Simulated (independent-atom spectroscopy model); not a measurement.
## K₄V₂O₇: electron backscattering and penetration

Material: K₄V₂O₇, density 2.718 g/cm³ (from a DFT-relaxed cell). Monte Carlo simulation with 6000 electron tracks, free-atom Dirac elastic cross sections and the Joy-Luo stopping power; no straggling, secondaries or channelling.

Input settings:

```yaml
task: "sem"
elements: ["K", "V", "O"]
counts: [4, 2, 7]
density: 2.718   # g/cm^3
beam_energy: [2, 10, 25]   # keV
tilt: 45   # deg
```

Beam tilt 45° from the normal.

| beam (keV) | backscatter coefficient | mean exit energy / beam energy | depth holding 99 % of tracks (nm) | median deposition depth (nm) | radius holding 90 % of exits (nm) |
| --- | --- | --- | --- | --- | --- |
| 2 | 0.30 | 0.66 | 67 | 20 | 45 |
| 10 | 0.31 | 0.68 | 920 | 280 | 640 |
| 25 | 0.30 | 0.68 | 4500 | 1400 | 3100 |

Run: 1.2 s of CPU time on 1 thread of Intel(R) Xeon(R) Processor @ 2.60GHz (shared host), peak memory 0.87 GiB.
